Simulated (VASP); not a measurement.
ZrPbO3:

```
Zr Pb O
1.0
     4.14192    0.00000    0.00000
     0.00000    4.14192    0.00000
     0.00000    0.00000    4.14192
Zr Pb O
1 1 3
Direct
  0.00000 0.00000 0.00000
  0.50000 0.50000 0.50000
  0.50000 0.00000 0.00000
  0.00000 0.00000 0.50000
  0.00000 0.50000 0.00000
```

The cell is a database's computed one.

Base run:

| Property | Result |
| --- | --- |
| Program | VASP 6.6.1 |
| Functional | PBEsol |
| Potentials or basis | VASP PAW PBE potentials, release 64 (Zr_sv, Pb_d, O) |
| Cutoff | 700 eV |
| k mesh | 6 × 6 × 6 |
| Occupations | gaussian, width 0.02 eV |
| Spin | no spin polarisation |

Its results: band gap on the k mesh 2.33 eV, indirect (least direct gap 2.36 eV); pressure 0.0 GPa.

Problem. The run is repeated on the same cell with these changes: functional from PBEsol to r2SCAN; cutoff from 700 eV to 520 eV. What comes out?

Solution. Band gap on the k mesh 2.89 eV, indirect (least direct gap 2.89 eV); pressure 2.5 GPa.

r2SCAN gives the wider gap, since meta-GGAs in the generalised Kohn-Sham scheme recover part of the derivative discontinuity.

Caveats: the PAW data sets were made with another functional, which shifts forces and pressure a little; spin-orbit coupling is left out, which as a rule narrows the gap of such compounds by several tenths of an eV.

A k mesh can miss the band edges.

Wall-clock times with 5 atoms in the input: PBEsol single point, 35 s; r2SCAN single point, 92 s. They ran on one MPI rank of Intel Xeon Platinum 8488C (Sapphire Rapids). Launch command: `mpirun -np 1 vasp_std > vasp.out`. This isn't a like-for-like benchmark. The hosts were shared with other jobs, which can slow a run.
